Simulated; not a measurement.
## Collinear states of MnH₂O₂

The calculation used DFT PBE+U, scalar-relativistic, plane waves, PAW.

```
Mn H O
1.0
     3.25000    0.00000    0.00000
    -1.62500    2.81458    0.00000
     0.00000    0.00000    4.48000
Mn H O
1 2 2
Direct
  0.00000 0.00000 0.00000
  0.33333 0.66667 0.44600
  0.66667 0.33333 0.55400
  0.33333 0.66667 0.22600
  0.66667 0.33333 0.77400
```

| Quantity | Value |
| --- | --- |
| plane-wave cutoff | 420 eV |
| Γ-centred k-mesh | 12×12×8 |
| occupation rule | Gaussian smearing, 0.05 eV |
| U_eff on Löwdin-orthogonalised atomic d orbitals | Mn 2 eV |
| list of starting moments (μB, in atom order) | 4 0 0 0 0 |
| check for lower electronic states after the SCF | on |

All runs keep this geometry, which isn't relaxed for the lowest state (largest force there 1.514 eV/Å, pressure 12.0 GPa); relaxing each order can shift differences of a few meV. A propagation vector, in units of the reciprocal vectors, doubles the cell, which takes an equally dense mesh. Site moments are spin moments in atom-centred spheres that scale with the neighbour distance. The states are those that the runs reached from these starts; a lower one can exist.

Task: Order the starts by the energy of the state that they reach, lowest first.
A. antiferromagnetic, doubled cell, propagation vector (0, 1/2, 0)
B. ferromagnetic

Result: A (0.00 meV/atom), B (4.14 meV/atom).

```
                                                          start ends energy above lowest (meV/atom) site moments (μB) gap on mesh (eV) P (GPa)
                                                  ferromagnetic ferromagnetic                            4.14            Mn +4.16              0.91     12.4
antiferromagnetic, doubled cell, propagation vector (0, 1/2, 0) antiferromagnetic                            0.00  Mn +4.14, Mn -4.14              1.38     12.0
```

Cost: 2 runs of about 2 core-minutes in all, on Intel Xeon (Ice Lake) (shared hosts).